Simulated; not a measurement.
Input and command of a plane-wave DFT calculation:

```yaml
crystal:
  lattice:
    - [11.44447252, 0.0, 0.0]
    - [0.0, 11.44447252, 0.0]
    - [0.0, 0.0, 11.44447252]
  atoms:
    - { symbol: Ti, position: [0.13065265, 0.13065265, 0.13065265] }
    - { symbol: Ti, position: [0.36934735, 0.63065265, 0.13065265] }
    - { symbol: Ti, position: [0.63065265, 0.36934735, 0.86934735] }
    - { symbol: Ti, position: [0.13065265, 0.36934735, 0.63065265] }
    - { symbol: Ti, position: [0.86934735, 0.86934735, 0.86934735] }
    - { symbol: Ti, position: [0.36934735, 0.86934735, 0.63065265] }
    - { symbol: Ti, position: [0.86934735, 0.63065265, 0.36934735] }
    - { symbol: Ti, position: [0.63065265, 0.13065265, 0.36934735] }
    - { symbol: Br, position: [0.7521559, 0.7521559, 0.7521559] }
    - { symbol: Br, position: [0.01102143, 0.24792242, 0.01561614] }
    - { symbol: Br, position: [0.2478441, 0.2478441, 0.2478441] }
    - { symbol: Br, position: [0.25207758, 0.98438386, 0.51102143] }
    - { symbol: Br, position: [0.24792242, 0.48438386, 0.51102143] }
    - { symbol: Br, position: [0.24792242, 0.01561614, 0.01102143] }
    - { symbol: Br, position: [0.74792242, 0.01561614, 0.48897857] }
    - { symbol: Br, position: [0.48897857, 0.74792242, 0.01561614] }
    - { symbol: Br, position: [0.48897857, 0.75207758, 0.51561614] }
    - { symbol: Br, position: [0.75207758, 0.51561614, 0.48897857] }
    - { symbol: Br, position: [0.2478441, 0.2521559, 0.7478441] }
    - { symbol: Br, position: [0.98897857, 0.74792242, 0.48438386] }
    - { symbol: Br, position: [0.51102143, 0.24792242, 0.48438386] }
    - { symbol: Br, position: [0.25207758, 0.51561614, 0.01102143] }
    - { symbol: Br, position: [0.01561614, 0.01102143, 0.24792242] }
    - { symbol: Br, position: [0.75207758, 0.98438386, 0.98897857] }
    - { symbol: Br, position: [0.98438386, 0.98897857, 0.75207758] }
    - { symbol: Br, position: [0.51561614, 0.48897857, 0.75207758] }
    - { symbol: Br, position: [0.2521559, 0.7521559, 0.7478441] }
    - { symbol: Br, position: [0.7478441, 0.2521559, 0.7521559] }
    - { symbol: Br, position: [0.98897857, 0.75207758, 0.98438386] }
    - { symbol: Br, position: [0.51102143, 0.25207758, 0.98438386] }
    - { symbol: Br, position: [0.48438386, 0.51102143, 0.24792242] }
    - { symbol: Br, position: [0.7478441, 0.2478441, 0.2521559] }
    - { symbol: Br, position: [0.74792242, 0.48438386, 0.98897857] }
    - { symbol: Br, position: [0.48438386, 0.98897857, 0.74792242] }
    - { symbol: Br, position: [0.51561614, 0.01102143, 0.25207758] }
    - { symbol: Br, position: [0.01102143, 0.25207758, 0.51561614] }
    - { symbol: Br, position: [0.2521559, 0.7478441, 0.2478441] }
    - { symbol: Br, position: [0.7521559, 0.7478441, 0.2521559] }
    - { symbol: Br, position: [0.01561614, 0.48897857, 0.74792242] }
    - { symbol: Br, position: [0.98438386, 0.51102143, 0.25207758] }
basis:
  ecutwfc: 420
kpoints:
  mp_grid: { grid: [2, 2, 2] }
hamiltonian:
  xc: pbe
scf:
  occupations: { method: gaussian, width: 0.02 }
output:
  forces: true
  stress: true
  eigenvalues: true
relax:
  adjacent_minimum: "off"
  f_tol: 0.01
  max_steps: 80
  cell: { stress_tol: 0.05 }
```

```bash
dft run input.yaml --threads 4 --pin off --max-ram 10240MiB --backend cpu --events-out ev --progress --plain --runs-dir out
```

Processor: Intel(R) Xeon(R) 6975P-C (Granite Rapids), 4 threads, on a host shared with other jobs.

How long does it run, and how much memory does it take?

About 3.8 min on 4 threads of Intel(R) Xeon(R) 6975P-C (Granite Rapids), on a shared host, peak memory 6.9 GiB. It solves 200 bands at 4 k points (the mesh reduced by the symmetry that the task leaves, which can be less than the crystal's) with about 38497 plane waves (on the last cell), in 77 SCF iterations over 9 ionic steps.
